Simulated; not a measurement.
## Ti3Nb under changes of volume

One of the cells (17.655 Å³/atom); the others are scaled copies at fixed shape and fractional positions:

```
CELL_PARAMETERS angstrom
4.13343 0.00000 0.00000
0.00000 4.13343 0.00000
0.00000 0.00000 4.13343
ATOMIC_POSITIONS crystal
Nb 0.00000 0.00000 0.00000
Ti 0.50000 0.50000 0.00000
Ti 0.50000 0.00000 0.50000
Ti 0.00000 0.50000 0.50000
```

The cell comes from a database or a generator and needn't be the stable form of this composition.

| Item | Value |
| --- | --- |
| Program | unnamed code |
| Functional | PBEsol |
| Potentials or basis | built-in PAW |
| Cutoff | 420 eV (not typed: the program's choice for these potentials) |
| k mesh | 7 × 7 × 7 |
| Occupations | fermi-dirac, width 0.05 eV |
| Spin | no spin polarisation |

| volume (Å³/atom) | energy over the lowest point (meV/atom) | pressure (GPa) |
| --- | --- | --- |
| 16.596 | 2.41 | 2.7 |
| 16.949 | 0.00 | -0.1 |
| 17.302 | 3.50 | -2.7 |
| 17.655 | ? | ? |
| 18.008 | 26.05 | -7.1 |
| 18.361 | 44.16 | -9.1 |
| 18.715 | 66.30 | -10.8 |

**Question.** What does the run at 17.655 Å³/atom give?

**Answer.** Energy over the lowest point 12.35 meV/atom; pressure -5.0 GPa.

Worked out: A Birch-Murnaghan fit of order 3 (a polynomial in V^(-2/3)) to the other rows has its minimum at 16.91 Å³/atom with B0 = V·E''(V) = 130 GPa and B' = 3.8. It gives 12.35 meV/atom at 17.655 Å³/atom, against the run's 12.35, and -dE/dV = -5.2 GPa, against -5.0.

Energies are extrapolated to zero smearing.

Caveats: the PAW data sets come from PBE, with cores solved anew for the run's functional, which leaves a small shift of forces and pressure.

Run times: 7 timed runs behind this (PBEsol single point; inputs of 4 atoms) took 3.3 to 5 s of wall time each (median 4.1 s), on one thread of Intel Xeon at 2.3 GHz. Launch command: `dft run input.yaml --threads 1 --pin off --max-ram 3584MiB --backend cpu --events-out ev --progress --plain --runs-dir out`. The hosts were shared with other jobs. The program was a development build.
